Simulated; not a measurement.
Crystal: EuCd2Sb2.

```xyz
5
Lattice="4.7439 0.0000 0.0000 -2.3720 4.1084 0.0000 0.0000 0.0000 7.7045" Properties=species:S:1:pos:R:3 pbc="T T T"
Eu    0.0000    0.0000    0.0000
Sb    0.0000    2.7389    1.8921
Sb    2.3720    1.3695    5.8124
Cd    0.0000    2.7389    4.8900
Cd    2.3720    1.3695    2.8145
```

The cell is a database's computed one.

| Quantity | Value |
| --- | --- |
| Program | unnamed code |
| Task | relaxation of cell and atoms |
| Functional | PBE |
| Dispersion | D4 |
| Potentials or basis | built-in PAW |
| Cutoff | 420 eV (not typed: the program's choice for these potentials) |
| k mesh | 5 × 5 × 3 |
| Occupations | fermi-dirac, width 0.05 eV |
| Spin | collinear spin, ferromagnetic start |
| Starting moments | [7.0, 0.0, 0.0, 0.0, 0.0] μB |

At the start: volume 30.03 Å³/atom.

Q: How do energy, volume and symmetry change on relaxing?

A: It ends after 5 steps and the volume is 28.88 Å³/atom (-3.8 %); space group P-3m1 (No. 164, to 0.05 Å); moment 6.94 μB per cell.

Step by step:
```csv
step,energy change (eV),largest force (eV/Å),volume (Å³)
1,0.0000,0.1199,150.16
2,-0.0417,0.0483,143.95
3,-0.0433,0.0311,144.20
4,-0.0435,0.0075,144.39
5,-0.0415,0.0073,144.39
```

Final structure:
```
Eu Sb Cd
1.0
     4.73247    0.00000    0.00000
    -2.36624    4.09844    0.00000
     0.00000    0.00000    7.44419
Eu Sb Cd
1 2 2
Direct
  0.00000 0.00000 0.00000
  0.33333 0.66667 0.23858
  0.66667 0.33333 0.76142
  0.33333 0.66667 0.63664
  0.66667 0.33333 0.36336
```

Caveat: the plane-wave basis is chosen anew once the cell has moved, so the energies of steps on either side of that aren't comparable; a cell with one magnetic atom can't hold antiferromagnetic order, which such compounds often take; without U or exact exchange the f levels are misplaced, which can shift volumes; pairwise dispersion overbinds metals, which lowers pressure and volume.

The PBE+D4 cell relaxation behind this (5 atoms in its input) took 52 s of wall time on 2 threads of Arm Neoverse V1, with a peak memory of 0.59 GiB. Command: `dft run input.yaml --threads 2 --pin off --max-ram 5632MiB --backend cpu --events-out ev --progress --plain --runs-dir out`. The host was shared with other jobs. The program was a development build.
